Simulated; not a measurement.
# Li2CuO2 (Immm): from the listed cell to zero pressure

Where does the pressure of Li2CuO2 (Immm) vanish?

Method: DFT PBE+U (U_eff = 4 eV on Cu 3d), scalar-relativistic, plane waves, PAW.

## Step 1: Starting point

It takes space group Immm (No. 71, orthorhombic). Conventional cell: a = 2.860 Å, b = 3.654 Å, c = 9.377 Å, α = 90.00°, β = 90.00°, γ = 90.00°. Around Li (site symmetry mm2) lie 4 O at 1.94 to 1.97 Å. Around Cu (site symmetry mmm) lie 4 O at 1.96 Å. O (site symmetry mm2) is surrounded by 4 Li at 1.94 to 1.97 Å and 2 Cu at 1.96 Å.

As a file:

```
Li Cu O
1.0
    -1.43011    1.82723    4.68870
     1.43011   -1.82723    4.68870
     1.43011    1.82723   -4.68870
Li Cu O
2 1 2
Direct
  0.78690 0.28690 0.50000
  0.21310 0.71310 0.50000
  0.50000 0.00000 0.50000
  0.35770 0.35770 0.00000
  0.64230 0.64230 0.00000
```

The moments start at Cu 1.00 μB.

## Step 2: First run, at the start cell

input.yaml reads:

```yaml
crystal:
  lattice:
    - [-1.43011, 1.827235, 4.6887]
    - [1.43011, -1.827235, 4.6887]
    - [1.43011, 1.827235, -4.6887]
  atoms:
    - { symbol: Li, position: [0.7869, 0.2869, 0.5] }
    - { symbol: Li, position: [0.2131, 0.7131, 0.5] }
    - { symbol: Cu, position: [0.5, 0.0, 0.5], spin: 1.0 }
    - { symbol: O, position: [0.3577, 0.3577, 0.0] }
    - { symbol: O, position: [0.6423, 0.6423, 0.0] }
basis:
  ecutwfc: 420
  ecutrho_ratio: 4
kpoints:
  mp_grid: { grid: [6, 6, 6] }
hamiltonian:
  xc: pbe
  hubbard: { sites: [{ species: Cu, l: d, u_eff: 4.0 }] }
scf:
  occupations: { method: gaussian, width: 0.05 }
output:
  forces: true
  stress: true
  eigenvalues: true
  populations: true
  hubbard: { sites: [{ species: Cu, l: d }] }
magnetization:
  spin_polarized: true
```

Launch:

```
$ dft run input.yaml --threads 4 --pin off --max-ram 10240MiB --backend cpu --events-out ev --progress --plain --runs-dir out
```

Standard output:

```text
Warning: RAYON_NUM_THREADS=4 ignored (pool sized by the plan → 4); use --threads N
basis.fft_grid_basis auto: the FFT boxes are laid along the combinations [[1, 0, 1], [0, 1, 1], [0, 0, 1]] of the cell's own vectors, 3.654, 2.860 and 5.231 Å long. The dense box has 25×20×36 points. Along the cell's own vectors, as sized, it would have 36×36×36, 2.59 times as many. Of the 8 symmetry operations that the crystal satisfies within crystal.symmetry.tolerance (time reversal apart; of a slab, those that keep its plane) the dense box along the cell's own vectors carries 8, and the one as laid loses 6 of those. basis.fft_grid_basis: typed keeps the cell's own vectors: state it where this run's energies or levels are differenced outside the engine with another run's, or held beside a run that keeps those vectors.
Li: projections on atomic orbitals take those of the free atom 1s2 2s1, of charge +0.00 (hamiltonian.pseudopotentials.projection_atoms); the dataset's partial waves leave at most 8.9e-11 of an orbital's norm unspanned inside its sphere
Cu: projections on atomic orbitals take those of the free atom [Ne] 3s2 3p6 3d10 4s1, of charge +0.00 (hamiltonian.pseudopotentials.projection_atoms); the dataset's partial waves leave at most 2.0e-6 of an orbital's norm unspanned inside its sphere
O: projections on atomic orbitals take those of the free atom [He] 2s2 2p4, of charge +0.00 (hamiltonian.pseudopotentials.projection_atoms); the dataset's partial waves leave at most 1.9e-8 of an orbital's norm unspanned inside its sphere
Engine: dft, x86_64-unknown-linux-gnu
Pseudopotentials: kind: paw
Pseudopotential: Li, paw, valence charge 3, recommended cutoff 420 eV (normal), Li.paw
Pseudopotential: Cu, paw, valence charge 19, recommended cutoff 420 eV (normal), Cu.paw
Pseudopotential: O, paw, valence charge 6, recommended cutoff 420 eV (normal), O.paw
Functional definition: PBE
  parameter kappa = 0.804
  parameter beta = 0.06672455060314922
  exchange = pbe_x(kappa = kappa, mu = beta*pi^2/3)
  correlation = pbe_c(beta = beta)
Crystal: 5 atoms, lattice volume = 49.009 Å³
Basis set: ecut = 420 eV, 949 PW (Γ), FFT grids on a1+a3, a2+a3, a3, exchange–correlation on 50×40×72 points (8 copies of the dense FFT grid, shifted against one another)
Bands: 24, of which v1, the nominal top of the filled ones, is band 19 counted from 1 (18 counted from 0)
Symmetry: 8 space group operations
Space group: Immm (ITA 71), of the structure as read, at distance tolerance 3.7e-5 Å
Magnetic group: BNS 71.533 (UNI 631), of the structure as read, at distance tolerance 3.7e-5 Å
k-points: 46 of 216
Non-local potential: Li, projectors of the file, l = 0: 3, l = 1: 2, l = 2: 1
Non-local potential: Cu, projectors of the file, l = 0: 3, l = 1: 2, l = 2: 3, l = 3: 1
Non-local potential: O, projectors of the file, l = 0: 2, l = 1: 2, l = 2: 1
PAW form: soft (Blöchl's): semilocal exchange-correlation on the pseudo side does not see the compensation charge
PAW one-centre angular grid: Li, 110 points (default); XC on 64 Gauss nodes
PAW one-centre angular grid: Cu, 590 points (default); XC on 64 Gauss nodes
PAW one-centre angular grid: O, 110 points (default); XC on 64 Gauss nodes
Initial density: superposition of atomic densities (chi_scale 0.1, normalization cell, long waves kept (reshape's long-wave potential 0.11 eV rms))
Starting moments: Σ|m| = 1 μB on 1 of 5 sites
Initial wavefunctions: pseudopotential atomic-orbital guess
Functional: x = pbe(κ = 0.804, μ = 0.2195149727645171), c = pbe(β = 0.06672455060314922)
SCF iter   1: F=—  HF=-8170.853997 eV  |F-HF|=—  |Δ(HF+E_count)|=         —  Δρ=9.17e-2 (↑2.64e-2 ↓9.17e-2)  dr2=2.85e0  dr2_m=9.77e-1  M=0.662 μB ∫|m|=0.692 μB  β_m=0.30  ethr=3.10e-3  ⟨swp⟩=5.0  Hψ=8386  notcnv=0
preconditioner: auto → Kerker (q_TF=auto, 2.603 Å⁻¹)  [metal: Δε(μ)=0.009 eV  Ē_g=13.578 eV  σ=0.050 eV  W_gap=0.11  n_scr=10 (ndim 8)  ℏωp=26.5 eV  f_vac=0.000  D(μ)=2.00/eV (n_scr^D=16)]
spin=Collinear: Kerker preconditioning applied to the charge; magnetization (m = ρ↑ − ρ↓) channel mixes plain (no charge-response kernel on spin).
SCF iter   2: F=—  HF=-8170.528554 eV  |F-HF|=—  |Δ(HF+E_count)|=   3.25e-1  Δρ=3.11e-2 (↑2.56e-2 ↓3.11e-2)  dr2=1.28e0  dr2_m=1.83e-1  M=0.891 μB ∫|m|=0.936 μB  β_m=0.30  ethr=3.10e-3  ⟨swp⟩=2.0  Hψ=4235  notcnv=0  defer=107
SCF iter   3: F=—  HF=-8170.644990 eV  |F-HF|=—  |Δ(HF+E_count)|=   1.16e-1  Δρ=2.34e-2 (↑1.90e-2 ↓2.34e-2)  dr2=1.00e0  dr2_m=8.20e-2  M=0.982 μB ∫|m|=1.032 μB  β_m=0.30  ethr=3.10e-3  ⟨swp⟩=2.0  Hψ=2961  notcnv=0  defer=103
SCF iter   4: F=—  HF=-8170.666756 eV  |F-HF|=—  |Δ(HF+E_count)|=   2.18e-2  Δρ=1.99e-2 (↑1.51e-2 ↓1.99e-2)  dr2=2.19e-1  dr2_m=5.90e-2  M=0.972 μB ∫|m|=1.030 μB  β_m=0.30  ethr=2.70e-3  ⟨swp⟩=2.6  Hψ=4163  notcnv=0  defer=109
SCF iter   5: F=—  HF=-8170.675956 eV  |F-HF|=—  |Δ(HF+E_count)|=   9.20e-3  Δρ=1.31e-2 (↑1.19e-2 ↓1.31e-2)  dr2=2.42e-1  dr2_m=2.52e-2  M=1.000 μB ∫|m|=1.067 μB  β_m=1.00  ethr=5.91e-4  ⟨swp⟩=2.5  Hψ=4104  notcnv=0  defer=112
SCF iter   6: F=—  HF=-8170.650330 eV  |F-HF|=—  |Δ(HF+E_count)|=   2.56e-2  Δρ=4.83e-3 (↑4.83e-3 ↓3.63e-3)  dr2=2.55e-2  dr2_m=1.97e-3  M=1.000 μB ∫|m|=1.086 μB  β_m=0.30  ethr=5.91e-4  ⟨swp⟩=2.2  Hψ=3282  notcnv=0  defer=113
SCF iter   7: F=—  HF=-8170.684840 eV  |F-HF|=—  |Δ(HF+E_count)|=   3.45e-2  Δρ=2.91e-3 (↑2.91e-3 ↓1.74e-3)  dr2=7.51e-3  dr2_m=9.22e-4  M=1.000 μB ∫|m|=1.087 μB  β_m=1.00  ethr=6.88e-5  ⟨swp⟩=2.0  Hψ=3981  notcnv=0  defer=113
SCF iter   8: F=—  HF=-8170.703977 eV  |F-HF|=—  |Δ(HF+E_count)|=   1.91e-2  Δρ=4.76e-3 (↑2.06e-3 ↓4.76e-3)  dr2=1.75e-2  dr2_m=1.20e-3  M=1.000 μB ∫|m|=1.090 μB  β_m=0.30  ethr=2.03e-5  ⟨swp⟩=2.0  Hψ=4182  notcnv=0  defer=113
SCF iter   9: F=—  HF=-8170.701834 eV  |F-HF|=—  |Δ(HF+E_count)|=   2.14e-3  Δρ=2.08e-3 (↑1.30e-3 ↓2.08e-3)  dr2=2.30e-3  dr2_m=9.47e-5  M=1.000 μB ∫|m|=1.091 μB  β_m=1.00  ethr=2.03e-5  ⟨swp⟩=2.0  Hψ=4163  notcnv=0  defer=112
SCF iter  10: F=—  HF=-8170.708459 eV  |F-HF|=—  |Δ(HF+E_count)|=   6.63e-3  Δρ=4.13e-3 (↑2.28e-3 ↓4.13e-3)  dr2=1.25e-2  dr2_m=4.12e-4  M=1.000 μB ∫|m|=1.092 μB  β_m=1.00  ethr=6.21e-6  ⟨swp⟩=2.0  Hψ=3211  notcnv=0  defer=112
SCF iter  11: F=—  HF=-8170.710328 eV  |F-HF|=—  |Δ(HF+E_count)|=   1.87e-3  Δρ=1.72e-3 (↑1.57e-3 ↓1.72e-3)  dr2=3.88e-3  dr2_m=2.77e-6  M=1.000 μB ∫|m|=1.092 μB  β_m=1.00  ethr=6.21e-6  ⟨swp⟩=2.1  Hψ=2805  notcnv=0  defer=112
SCF iter  12: F=—  HF=-8170.711617 eV  |F-HF|=—  |Δ(HF+E_count)|=   1.29e-3  Δρ=1.83e-3 (↑1.39e-3 ↓1.83e-3)  dr2=3.81e-3  dr2_m=2.19e-5  M=1.000 μB ∫|m|=1.091 μB  β_m=1.00  ethr=6.21e-6  ⟨swp⟩=1.0  Hψ=2105  notcnv=0  defer=112
SCF iter  13: F=—  HF=-8170.712036 eV  |F-HF|=—  |Δ(HF+E_count)|=   4.19e-4  Δρ=2.14e-3 (↑5.97e-4 ↓2.14e-3)  dr2=2.62e-3  dr2_m=3.07e-4  M=1.000 μB ∫|m|=1.090 μB  β_m=0.30  ethr=6.21e-6  ⟨swp⟩=2.0  Hψ=3316  notcnv=0  defer=112
SCF iter  14: F=—  HF=-8170.712057 eV  |F-HF|=—  |Δ(HF+E_count)|=   2.10e-5  Δρ=1.04e-3 (↑6.76e-4 ↓1.04e-3)  dr2=1.03e-3  dr2_m=1.56e-5  M=1.000 μB ∫|m|=1.091 μB  β_m=1.00  ethr=6.21e-6  ⟨swp⟩=2.0  Hψ=3232  notcnv=0  defer=112
SCF iter  15: F=—  HF=-8170.712128 eV  |F-HF|=—  |Δ(HF+E_count)|=   7.11e-5  Δρ=2.34e-4 (↑1.47e-4 ↓2.34e-4)  dr2=8.54e-6  dr2_m=1.45e-5  M=1.000 μB ∫|m|=1.091 μB  β_m=0.30  ethr=2.78e-6  ⟨swp⟩=2.0  Hψ=2764  notcnv=0  defer=112
SCF iter  16: F=—  HF=-8170.712255 eV  |F-HF|=—  |Δ(HF+E_count)|=   1.27e-4  Δρ=1.27e-4 (↑1.27e-4 ↓1.19e-4)  dr2=2.21e-5  dr2_m=3.14e-8  M=1.000 μB ∫|m|=1.091 μB  β_m=0.30  ethr=2.31e-8  ⟨swp⟩=2.0  Hψ=3706  notcnv=0  defer=112
Mixer restart at iter 16: flushing history
spin-set hold released at iteration 16 (site moments' squared step at or under half its running peak, from the soft ceiling on): the magnetisation degrees of freedom join the quasi-Newton model from the next iteration; the mixer history was flushed
SCF iter  17: F=—  HF=-8170.712338 eV  |F-HF|=—  |Δ(HF+E_count)|=   8.39e-5  Δρ=1.63e-4 (↑5.95e-5 ↓1.63e-4)  dr2=2.23e-5  dr2_m=1.38e-6  M=1.000 μB ∫|m|=1.091 μB  β_m=0.56  ethr=2.31e-8  ⟨swp⟩=2.0  Hψ=3757  notcnv=0  defer=112
SCF iter  18: F=—  HF=-8170.712458 eV  |F-HF|=—  |Δ(HF+E_count)|=   1.20e-4  Δρ=2.03e-4 (↑5.01e-5 ↓2.03e-4)  dr2=2.63e-5  dr2_m=5.16e-6  M=1.000 μB ∫|m|=1.091 μB  β_m=0.82  ethr=2.31e-8  ⟨swp⟩=2.0  Hψ=3807  notcnv=0  defer=112
SCF iter  19: F=—  HF=-8170.712468 eV  |F-HF|=—  |Δ(HF+E_count)|=   9.65e-6  Δρ=3.40e-4 (↑1.51e-4 ↓3.40e-4)  dr2=6.05e-5  dr2_m=4.73e-6  M=1.000 μB ∫|m|=1.091 μB  β_m=0.57  ethr=2.31e-8  ⟨swp⟩=2.0  Hψ=3825  notcnv=0  defer=112  recentre
SCF iter  20: F=—  HF=-8170.712454 eV  |F-HF|=—  |Δ(HF+E_count)|=   1.36e-5  Δρ=1.95e-5 (↑1.95e-5 ↓1.92e-5)  dr2=1.91e-6  dr2_m=1.44e-8  M=1.000 μB ∫|m|=1.091 μB  β_m=0.78  ethr=2.31e-8  ⟨swp⟩=2.0  Hψ=3851  notcnv=0  defer=112
SCF iter  21: F=—  HF=-8170.712454 eV  |F-HF|=—  |Δ(HF+E_count)|=   8.79e-8  Δρ=1.81e-5 (↑1.03e-5 ↓1.81e-5)  dr2=4.52e-7  dr2_m=1.42e-8  M=1.000 μB ∫|m|=1.091 μB  β_m=0.89  ethr=5.17e-9  ⟨swp⟩=2.4  Hψ=2905  notcnv=0  defer=112
SCF iter  22: F=—  HF=-8170.712454 eV  |F-HF|=—  |Δ(HF+E_count)|=   5.21e-8  Δρ=1.12e-5 (↑6.31e-6 ↓1.12e-5)  dr2=1.27e-7  dr2_m=8.77e-9  M=1.000 μB ∫|m|=1.091 μB  β_m=0.83  ethr=1.22e-9  ⟨swp⟩=2.2  Hψ=3138  notcnv=0  defer=112
SCF iter  23: F=-8170.712454 eV  HF=-8170.712454 eV  |F-HF|=8.98e-9  |Δ(HF+E_count)|=   3.59e-9  Δρ=4.70e-6 (↑2.87e-6 ↓4.70e-6)  dr2=2.99e-8  dr2_m=6.05e-10  M=1.000 μB ∫|m|=1.091 μB  ethr=2.70e-10  ⟨swp⟩=8.7  Hψ=7797  notcnv=0
SCF 1 converged in 23 iterations: F = -8170.712454 eV  dr2 = 2.99e-8
SCF converged after 23 iterations
Magnetization: 1.0000 μB (19.0000 up, 18.0000 down)
Absolute magnetization: 1.0784 μB (∫|ρ↑−ρ↓|, with the PAW one-centre terms)
Spin contamination: 0.0015 ħ² per cell (⟨S²⟩ above its minimum at these occupations)
Per-site moments (μB) at R_I (Å): [(0.005111044760104776, 0.8019468298380016), (0.005111044760104881, 0.8019468298380016), (0.5985863780360453, 0.8068407946907185), (0.1809204906102468, 0.8019468298380016), (0.18092049061024676, 0.8019468298380016)]
Free energy (F): -8170.712454 eV
Harris-Foulkes:  -8170.712454 eV  (|F-HF|=8.98e-9)
Internal energy: -8170.712454 eV  (E = F + TS)
E sigma→0 (E₀):  -8170.712454 eV
Fermi energy:    7.162300 eV
--- Per-component energies (eV) ---
  E_band       = -717.287828
  E_kinetic    = 694.611989
  E_local      = -6642.004444  (includes V_loc(G=0)·N_el)
  E_nonlocal   = 418.725592
  E_hartree    = 2851.830226
  E_xc         = -259.584615
  E_vxc        = -332.802253  (∫ρ·V_xc dr)
  E_hubbard    = 0.635707  (on-site DFT+U / exact-exchange correction)
  E_vhub       = -17.480797  (the Hubbard potential's part of the band-sum identity)
  E_paw        = -2017.992944  (= ΣΔE_a)
  E_vpaw       = -542.015151  (= ΣTr[D̂ρ^β])
  E_aug_tail   = 0.005220  (compensation charges beyond the density's cutoff)
  E_ewald      = -3216.939185
  E_smearing   = -0.000000  (= −TS)
  E_closure    = 0.000000  (closes the sum)
  Σ components = -8170.712454   (vs F -8170.712454, Δ=0.00e0)
--- Forces (eV/Å), atoms counted from 1 ---
  atom   1  Li     0.00000000     0.00000000     0.08603190
  atom   2  Li     0.00000000     0.00000000    -0.08603190
  atom   3  Cu     0.00000000     0.00000000     0.00000000
  atom   4  O      0.00000000     0.00000000    -0.40219085
  atom   5  O      0.00000000     0.00000000     0.40219085
  max |Σ_I F_I| component: 5.55e-17 eV/Å
--- Stress (GPa, compression-positive) ---
        5.727261       0.000000       0.000000
        0.000000       1.628067       0.000000
        0.000000       0.000000       3.600173
  P = ⅓ Tr σ = 3.6518 GPa (36.518 kbar)
--- Band table (eV; the first three rows and the last of 92) ---
  k-point 0 ↑: bands = ["-106.0276", "-63.6785", "-63.6682", "-62.7901", "-37.3682", "-37.2132", "-11.5205", "-10.5978", "0.1695", "0.2254", "1.4515", "2.1682", "2.5653", "3.4158", "4.0179", "4.3353", "4.7524", "4.7907", "6.2819", "9.0576", "12.5755", "16.8740", "17.2144", "18.2742"]
  k-point 1 ↑: bands = ["-106.0271", "-63.6781", "-63.6720", "-62.7899", "-37.3442", "-37.2281", "-11.3418", "-10.6259", "0.3358", "0.5070", "1.5778", "2.0071", "2.1785", "3.2075", "3.9613", "4.0952", "4.4096", "4.4858", "6.2576", "9.9216", "13.7315", "15.4105", "17.7892", "18.0321"]
  k-point 2 ↑: bands = ["-106.0266", "-63.6795", "-63.6772", "-62.7896", "-37.2965", "-37.2573", "-10.9537", "-10.6831", "0.6442", "0.8865", "1.4673", "1.6160", "1.9347", "2.9132", "3.3007", "3.7103", "4.3773", "4.7862", "6.1400", "10.3860", "14.5534", "15.5641", "16.3340", "17.3412"]
  k-point 45 ↓: bands = ["-105.2165", "-62.6484", "-62.6371", "-62.4970", "-37.3590", "-37.2064", "-10.9966", "-10.5575", "0.8750", "2.1363", "2.6484", "2.9321", "2.9767", "2.9939", "3.6382", "4.1666", "4.6207", "5.5737", "8.5105", "10.3354", "12.7482", "16.5975", "17.6599", "18.4089"]
Occupation matrices written to <dir>
--- Löwdin populations: 5 sites ---
  site symbol       q [e]    m [muB]
     0     Li      2.2845    -0.0003
     1     Li      2.2845    -0.0003
     2     Cu     17.9540     0.5261
     3      O      7.1086     0.2334
     4      O      7.1086     0.2334
  spilling = 0.007023 (of n_electrons = 37.000000)
--- Occupation matrices: 1 shell (run DFT+U table (all-electron-ortho-atomic); ε = 2.07e-3) ---
  Cu2 d_3D: site group D2h (mmm)
  Cu2 d_3D up     Tr n = 4.9628  λ = 0.974 0.994 0.998 0.998 0.999  [x2-y2 0.86 Ag(1.00) | xz 1.00 B2g(1.00) | 3× yz 0.33 Ag(0.33)]
  Cu2 d_3D dn     Tr n = 4.4133  λ = 0.448 0.970 0.998 0.999 0.999  [xz 1.00 B2g(1.00) | x2-y2 0.86 Ag(1.00) | 3× yz 0.33 Ag(0.33)]
  Tr n, λ and their labels are of the run-group-symmetrised matrices; stabiliser: 8 of 16 elements of G0×{1,Θ} (closed), max defect 1.2e-15 at τ = 4.4e-4
```

It took 3 s on 4 threads of Intel Xeon Platinum 8488C (Sapphire Rapids), shared host; peak memory 0.5 GiB.

Result: volume 9.802 Å³/atom, pressure 3.65 GPa, mesh gap 0.74 eV, moments in the atoms' spheres Cu 0.60; O 0.18 μB.

(Continued in part 2 of 4.)
